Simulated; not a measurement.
FeNi (P4/mmm), the program, DFT, PBE, PAW with the program's default frozen-core files, scalar-relativistic.

Command: `dft run input.yaml --threads 2 --pin off --max-ram 6144MiB --backend cpu --events-out ev --progress --plain --runs-dir out`

```yaml
crystal:
  lattice:
    - [0.0, 0.0, 3.582]
    - [2.533, 0.0, 0.0]
    - [0.0, 5.066, 0.0]
  atoms:
    - { symbol: Fe, position: [0.0, 0.0, 0.0], spin: 2.6 }
    - { symbol: Fe, position: [0.0, 0.0, 0.5], spin: -2.6 }
    - { symbol: Ni, position: [0.5, 0.5, 0.25] }
    - { symbol: Ni, position: [0.5, 0.5, 0.75] }
magnetization:
  spin_polarized: true
kpoints:
  mp_grid: { grid: [8, 10, 5] }
scf:
  occupations: { method: fermi_dirac, width: 0.05 }
  lower_state_search: "off"
hamiltonian:
  xc: pbe
  pseudopotentials: { kind: paw }
output:
  eigenvalues: false
  eigenstates:
    nscf_kmesh: { grid: [8, 10, 5] }
    top_band: c41
    exchange_couplings: { magnetic: [{ species: Fe }, { species: Ni }] }
```

**Question.** How does this run end?

**Answer.** The ground state converged, and the step after it failed.
```
settings of this run that can trade accuracy for cost: output.eigenvalues: false. Do not mix this run's numbers with those of runs without the same settings; the input reference describes each key
Engine: dft
Pseudopotentials: kind: paw
Pseudopotential: Fe, paw, valence charge 16, recommended cutoff 420 eV (normal), Fe.paw
Pseudopotential: Ni, paw, valence charge 18, recommended cutoff 420 eV (normal), Ni.paw
Functional definition: PBE
  parameter kappa = 0.804
  parameter beta = 0.06672455060314922
  exchange = pbe_x(kappa = kappa, mu = beta*pi^2/3)
  correlation = pbe_c(beta = beta)
Crystal: 4 atoms, lattice volume = 45.965 Å³
Basis set: ecut = 420 eV, 895 PW (Γ)
Bands: 44, of which v1, the nominal top of the filled ones, is band 34 counted from 1 (33 counted from 0)
Symmetry: 8 space group operations
Space group: Pmmm (ITA 47), of the structure as read, at distance tolerance 3.6e-5 Å
Magnetic group: BNS 47.254 (UNI 352), of the structure as read, at distance tolerance 3.6e-5 Å
k-points: 90 of 400
Non-local potential: Fe, projectors of the file, l = 0: 3, l = 1: 2, l = 2: 3, l = 3: 1
Non-local potential: Ni, projectors of the file, l = 0: 3, l = 1: 2, l = 2: 3, l = 3: 1
PAW form: soft (Blöchl's): semilocal exchange-correlation on the pseudo side does not see the compensation charge
PAW one-centre angular grid: Fe, 590 points (default); XC on 64 Gauss nodes
PAW one-centre angular grid: Ni, 590 points (default); XC on 64 Gauss nodes
Initial density: superposition of atomic densities (chi_scale 0.1, normalization cell)
Starting moments: Σ|m| = 5.2 μB on 2 of 4 sites
Starting magnetic order: antiferromagnet; a translation exchanges its spin sublattices: spin-degenerate at every k-point
Initial wavefunctions: pseudopotential atomic-orbital guess
Functional: x = pbe(κ = 0.804, μ = 0.2195149727645171), c = pbe(β = 0.06672455060314922)
SCF iter   1: F=—  HF=-20640.610044 eV  |F-HF|=—  |Δ(HF+E_count)|=         —  Δρ=7.51e-2 (↑7.51e-2 ↓7.51e-2)  dr2=8.66e0  dr2_m=2.13e-1  M=0.000 μB ∫|m|=5.464 μB  β_m=1.00  ethr=3.10e-3  ⟨swp⟩=5.1  Hψ=12377  notcnv=0  defer=46
preconditioner: auto → Kerker (q_TF=auto, 2.912 Å⁻¹)  [metal: Δε(μ)=0.019 eV  Ē_g=7.559 eV  σ=0.050 eV  W_gap=0.09  n_scr=16 (ndim 8)  ℏωp=32.9 eV  f_vac=0.000  D(μ)=3.91/eV (n_scr^D=52)]
spin=Collinear: Kerker preconditioning applied to the charge; magnetization (m = ρ↑ − ρ↓) channel mixes plain (no charge-response kernel on spin).
[...]
SCF iter  16: F=—  HF=-20640.312309 eV  |F-HF|=—  |Δ(HF+E_count)|=   2.27e-6  Δρ=5.97e-5 (↑5.97e-5 ↓5.97e-5)  dr2=4.89e-6  dr2_m=7.02e-8  M=0.000 μB ∫|m|=5.517 μB  β_m=0.83  ethr=1.49e-8  ⟨swp⟩=2.3  Hψ=4816  notcnv=0  defer=168
SCF iter  17: F=—  HF=-20640.312309 eV  |F-HF|=—  |Δ(HF+E_count)|=   5.89e-8  Δρ=2.72e-5 (↑2.72e-5 ↓2.72e-5)  dr2=8.79e-7  dr2_m=1.65e-8  M=0.000 μB ∫|m|=5.517 μB  β_m=0.67  ethr=7.20e-9  ⟨swp⟩=2.0  Hψ=5134  notcnv=0  defer=168
[...]
Magnetization: 0.0000 μB (34.0000 up, 34.0000 down)
Absolute magnetization: 5.5652 μB (∫|ρ↑−ρ↓|, with the PAW one-centre terms)
Spin contamination: 2.8484 ħ² per cell (⟨S²⟩ above its minimum at these occupations)
Per-site moments (μB) at R_I (Å): [(2.5934106484207504, 1.0448329015251077), (-2.5934106484207504, 1.0448329015251077), (-9.346837797825539e-17, 1.0448329015251077), (9.930970308492812e-17, 1.0448329015251077)]
Free energy (F): -20640.312309 eV
Harris-Foulkes:  -20640.312309 eV  (|F-HF|=5.34e-9)
Internal energy: -20640.274500 eV  (E = F + TS)
E sigma→0 (E₀):  -20640.293404 eV
Entropy (-TS):   -0.037809 eV (-9.452 meV/atom)
Fermi energy:    17.928947 eV
--- Per-component energies (eV) ---
  E_band       = -1037.099346
  E_kinetic    = 1260.616958
  E_local      = -11247.715696  (includes V_loc(G=0)·N_el)
  E_nonlocal   = 1709.288271
  E_hartree    = 4704.694597
  E_xc         = -404.231444
  E_vxc        = -520.744664  (∫ρ·V_xc dr)
  E_paw        = -5991.997340  (= ΣΔE_a)
  E_vpaw       = -1647.943411  (= ΣTr[D̂ρ^β])
  E_aug_tail   = 0.002522  (compensation charges beyond the density's cutoff)
  E_ewald      = -10670.932368
  E_smearing   = -0.037809  (= −TS)
  E_closure    = 0.000000  (closes the sum)
  Σ components = -20640.312309   (vs F -20640.312309, Δ=0.00e0)
--- Band table (eV; the first three rows and the last of 180) ---
  k-point 0 ↑: bands = ["-85.3300", "-85.3210", "-70.7937", "-67.8294", "-45.8097", "-45.7995", "-45.7807", "-45.6849", "-45.5666", "-45.5586", "-36.9244", "-36.8758", "-36.5810", "-34.0269", "-33.8928", "-33.7483", "9.0321", "13.1755", "13.5580", "13.7488", "14.2284", "14.7032", "15.1390", "15.4235", "15.4295", "15.6434", "15.8964", "16.0985", "16.2012", "16.4994", "16.8458", "17.1069", "17.2431" …
  k-point 1 ↑: bands = ["-85.3291", "-85.3219", "-70.7937", "-67.8294", "-45.8087", "-45.8005", "-45.7716", "-45.6941", "-45.5658", "-45.5593", "-36.9231", "-36.8758", "-36.5810", "-34.0285", "-33.8928", "-33.7483", "9.2867", "12.5233", "13.3202", "13.8666", "14.6279", "14.7477", "14.9994", "15.2526", "15.6694", "15.7153", "15.9099", "16.1343", "16.2664", "16.5726", "16.7177", "17.1755", "17.2123" …
  k-point 2 ↑: bands = ["-85.3269", "-85.3241", "-70.7937", "-67.8294", "-45.8062", "-45.8030", "-45.7477", "-45.7181", "-45.5638", "-45.5613", "-36.9211", "-36.8758", "-36.5810", "-34.0311", "-33.8928", "-33.7483", "10.0235", "11.1749", "13.5654", "13.9868", "14.5955", "14.7896", "14.8239", "15.5490", "15.7175", "15.8472", "15.9329", "15.9501", "16.5721", "16.6029", "16.7583", "16.9992", "17.0506 …
  k-point 89 ↓: bands = ["-85.3180", "-85.3153", "-70.7709", "-67.8044", "-45.7982", "-45.7952", "-45.7385", "-45.7095", "-45.6596", "-45.6563", "-36.9007", "-36.8589", "-36.7828", "-34.0082", "-33.9752", "-33.8735", "13.4460", "13.9610", "14.0055", "14.5893", "14.7957", "14.8602", "14.9063", "15.3882", "15.4647", "15.4924", "15.8409", "16.0576", "16.1557", "16.4838", "16.7390", "17.2368", "17.503 …
settings of this run that can trade accuracy for cost: output.eigenvalues: false. Do not mix this run's numbers with those of runs without the same settings; the input reference describes each key
Error: eigenstates: the calculation of exchange couplings failed: output.eigenstates.exchange_couplings.magnetic names atoms without a moment: [2, 3], counted from 0. Name the atoms whose moments the couplings are to be between. The table of eigenstates is unaffected
```

Cost: the run behind this (4 atoms in its input) lasted 40 s of wall time on 2 threads of Arm Neoverse N1, with a peak memory of 0.52 GiB. The host was shared with other jobs. The program was a development build.
